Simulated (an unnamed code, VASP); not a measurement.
# Cross-check of Si54BC53 (B_C) between VASP and the unnamed code, part 2 of 2

Aim: how closely do two programs agree when they are given the same cell, functional and k mesh? Of the first pair: The structure shown is the start of the unnamed-code relaxation below; VASP solves that cell, so the two are compared at the walk's first step.

VASP 6.6.1 and the unnamed code.

So far. Step 3 (VASP: single point, r2SCAN, start cell, pair 1): The run ends at a pressure of 2.75 GPa, with forces up to 2.3 eV/Å.

### 6. VASP: single point, r2SCAN, relaxed atoms in a fixed cell, pair 2

Level of this step: r2SCAN; plane waves and PAW (Si, C, B) (VASP).

The same cell, functional and mesh now go to VASP, with its own data sets.

INCAR

```
SYSTEM = Si54BC53
PREC = Accurate
ENCUT = 580
EDIFF = 1E-06
NELM = 120
ISMEAR = 0
SIGMA = 0.01
LREAL = Auto
ALGO = Normal
METAGGA = R2SCAN
LASPH = .TRUE.
NELECT = 432
NBANDS = 296
LORBIT = 11
LWAVE = .FALSE.
LCHARG = .FALSE.
ISIF = 2
ISYM = 0
GGA_COMPAT = .FALSE.
EFERMI = MIDGAP
LMIXTAU = .TRUE.
NCORE = 2
```

POSCAR

```
Si54BC53
1.0
    9.2359949358      0.0000000000      0.0000000000
   -4.6179974679      7.9986062436      0.0000000000
    0.0000000000      0.0000000000     15.1078644000
Si C B
54 53 1
Direct
    0.1118325571      0.2217410176      0.8325216738
    0.2216398515      0.1116235597      0.3328578320
    0.2231270709      0.1112544877      0.6660050448
[... 1 atom line left out ...]
    0.0001093653      0.9998982732      0.5000075201
[... 2 atom lines left out ...]
    0.2215883004      0.4442768258      0.3328485260
    0.2230680573      0.4447609835      0.6660538583
[... 1 atom line left out ...]
    0.0001203291      0.3342939122      0.4999854922
[... 5 atom lines left out ...]
    0.9988610022      0.6665707740      0.5000027746
[... 1 atom line left out ...]
    0.4444722235      0.2207263778      0.8332531537
    0.5556767714      0.1115773225      0.3328299541
    0.5550896894      0.1111106816      0.6660365379
[... 1 atom line left out ...]
    0.3334258644      0.0011250026      0.5000058033
[... 1 atom line left out ...]
    0.4444657753      0.5553573499      0.8332571453
    0.5552176045      0.4447638035      0.3344099594
    0.5556075479      0.4442052064      0.6677703973
[... 1 atom line left out ...]
    0.3314293300      0.3329338563      0.4994075949
[... 2 atom lines left out ...]
    0.5556701773      0.7783609724      0.3328355417
    0.5550938916      0.7767749774      0.6660485984
[... 1 atom line left out ...]
    0.3333362645      0.6666473910      0.5000347204
[... 5 atom lines left out ...]
    0.6656969127      0.9998754637      0.4999788031
[... 1 atom line left out ...]
    0.7791099080      0.5553835499      0.8332376068
    0.8883861161      0.4442828357      0.3328328144
    0.8887323232      0.4447713874      0.6660402190
[... 1 atom line left out ...]
    0.6674109656      0.3325967555      0.4993404833
[... 2 atom lines left out ...]
    0.8883449510      0.7783286244      0.3328574775
    0.8885950188      0.7767624926      0.6660009717
[... 1 atom line left out ...]
    0.6670842185      0.6685834355      0.4993778512
[... 3 atom lines left out ...]
    0.1115026665      0.2218829679      0.7079691230
[... 1 atom line left out ...]
    0.2199727458      0.1093938852      0.5413814183
[... 5 atom lines left out ...]
    0.2197382521      0.4442319127      0.5414317232
[... 2 atom lines left out ...]
    0.9991464533      0.6670201896      0.3742565072
[... 5 atom lines left out ...]
    0.3329384155      0.0007990305      0.3742577300
    0.4438281951      0.2200377622      0.7099547534
[... 1 atom line left out ...]
    0.5556863400      0.1091208618      0.5413660520
[... 2 atom lines left out ...]
    0.3305118847      0.3327011393      0.3729516490
    0.4438306142      0.5559984661      0.7099751228
[... 3 atom lines left out ...]
    0.3329117829      0.6670565492      0.3742775390
[... 2 atom lines left out ...]
    0.5557720227      0.7802430651      0.5414308023
[... 3 atom lines left out ...]
    0.7779926053      0.2218580349      0.7079505271
[... 4 atom lines left out ...]
    0.6672168526      0.3327210607      0.3729036966
    0.7798037844      0.5560501389      0.7099401848
[... 1 atom line left out ...]
    0.8909007366      0.4443256132      0.5413729308
[... 2 atom lines left out ...]
    0.6672942706      0.6694828724      0.3729318822
    0.7779621869      0.8883580118      0.7079622663
[... 1 atom line left out ...]
    0.8906334837      0.7800634446      0.5413698918
[... 1 atom line left out ...]
    0.5555743341      0.4444838974      0.5416077233
```

KPOINTS

```
Points of the shifted mesh
1
Reciprocal
 0.2500000000  0.2500000000  0.2500000000 1
```

PAW data sets: Si, C and B (PBE family, release 64).

The run is started by

```sh
$ mpirun -np 8 vasp_std
```

Output:

```text
[banner, memory and clock lines left out]
running    8 mpi-ranks, on    1 nodes
[...]
[... a notice as in an earlier step ...]

 LDA part: xc-table for (None), standard interpolation
 POSCAR, INCAR and KPOINTS ok, starting setup
[...]
entering main loop
       N       E                     dE             d eps       ncg     rms          rms(c)
DAV:   1     0.121791215056E+04    0.12179E+04   -0.21777E+05   592   0.149E+03
DAV:   2    -0.103336166367E+04   -0.22513E+04   -0.21215E+04   720   0.255E+02
DAV:   3    -0.119235295045E+04   -0.15899E+03   -0.15731E+03   736   0.625E+01
DAV:   4    -0.119584579778E+04   -0.34928E+01   -0.34780E+01   728   0.101E+01
DAV:   5    -0.119594288751E+04   -0.97090E-01   -0.96923E-01   720   0.158E+00BRMIX: very serious problems
 the old and the new charge density differ
 old charge density:   431.00000 new  432.00000
    0.674E+01
DAV:   6    -0.109327925053E+04    0.10266E+03   -0.29101E+02   680   0.232E+01    0.376E+01
DAV:   7    -0.103370960899E+04    0.59570E+02   -0.19452E+01   720   0.791E+00    0.150E+01
DAV:   8    -0.108767385627E+04   -0.53964E+02   -0.14770E+01   624   0.772E+00    0.106E+01
DAV:   9    -0.105998635614E+04    0.27688E+02   -0.41785E+00   640   0.432E+00    0.496E+00
[...]
DAV:  28    -0.103476915335E+04   -0.12655E-04   -0.36492E-06   512   0.447E-03    0.318E-02
DAV:  29    -0.103476915511E+04   -0.17641E-05   -0.15933E-05   688   0.640E-03    0.196E-02
DAV:  30    -0.103476915513E+04   -0.11205E-07   -0.63003E-06   624   0.455E-03
   1 F= -.10347692E+04 E0= -.10347692E+04  d E =0.000000E+00
```

Parts of OUTCAR (step 6):

```text
  FREE ENERGIE OF THE ION-ELECTRON SYSTEM (eV)
  ---------------------------------------------------
  free  energy   TOTEN  =     -1034.7691551252 eV

  energy  without entropy=    -1034.7691551252  energy(sigma->0) =    -1034.76915513
```

The run ends at a pressure of 2.02 GPa, with forces up to 0.012 eV/Å.

### 7. Side by side

Compared:

```csv
quantity,unnamed code,VASP,difference
gap on the k mesh (eV),2.672,2.681,-0.009
```

The largest component of a force difference here is 6 meV/Å. A gap on the mesh is an upper bound, since the band edges may lie between its points. The cell carries a charge of -1 e against a uniform background, so its pressure also hangs on how the neutralising background is counted, and in a defect's cell a gap may be the spacing between its levels.

### 8. Outcome

```json
{
 "r.m.s. force difference (single point, r2SCAN, start cell, pair 1)": "0.49 % of the r.m.s. force",
 "difference in gap on the k mesh (single point, r2SCAN, relaxed atoms in a fixed cell, pair 2)": "-0.0089 eV"
}
```

What this shows: The r.m.s. force difference is 0.49 % of the r.m.s. force (single point, r2SCAN, start cell, pair 1), within the 3 % picked in this series as the mark of a large difference. How closely two codes agree says nothing of how well the functional describes the real material.

[Lines on the potential files, build, host, timing and source positions are cut from VASP's logs without a mark.]

[Logs are printed without paths, hosts, clocks, repeated set-up lines and the standing remarks that a program may print on its own settings, such as how far it seeks lower states.]

[Hosts, paths, dates, database ids (printed as entryN), source tags and the programs' standing remarks are cut or masked in the printed files.]

[VASP runs that did not converge can be left out without a line of their own.]
